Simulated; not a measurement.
A plane-wave DFT run (scalar-relativistic PAW potentials unless the input names others): input and command.

```yaml
crystal:
  lattice:
    - [3.9502839374, 0.0, 0.0]
    - [0.0, 3.9502839374, 0.0]
    - [0.0, 0.0, 5.419069676]
  atoms:
    - { symbol: Zn, position: [0.5, 0.0, 0.7634730645] }
    - { symbol: Zn, position: [0.0, 0.5, 0.2365269355] }
    - { symbol: Se, position: [0.0, 0.0, 0.5] }
    - { symbol: S, position: [0.5, 0.5, 0.0] }
basis:
  ecutwfc: 420
kpoints:
  mp_grid: { grid: [8, 8, 6] }
hamiltonian:
  xc: pbe
scf:
  occupationss: { method: gaussian, width: 0.02 }
  max_iter: 60
output:
  forces: true
  eigenvalues: true
  stress: true
```

```bash
dft run input.yaml --threads 1 --pin off --max-ram 2560MiB --backend cpu --events-out ev --progress --plain --runs-dir out
```

Will this input run?

The program refuses it, because of a misspelt key (the key scf.occupations typed as occupationss). With the key spelt rightly it is accepted.

Abridged log:
```
Error: YAML parse error: error: line 18 column 3: unknown field `occupationss`, expected one of max_iter, algorithm, n_extra_bands, self_checks, convergence, lower_state_search, omitted_lower_state_checks, lower_solution_reach, mixing, occupations, eigensolver, initial_density, exx
  --> <input>:18:3
   |
16 |   xc: pbe
17 | scf:
18 |   occupationss: { method: gaussian, width: 0.02 }
   |   ^ unknown field `occupationss`, expected one of max_iter, algorithm, n_extra_bands, self_checks, convergence, lower_state_search, omitted_lower_state_checks, lower_solution_reach, mixing, occupations, eigensolver, initial_density, exx
19 |   max_iter: 60
20 | output:
   |
```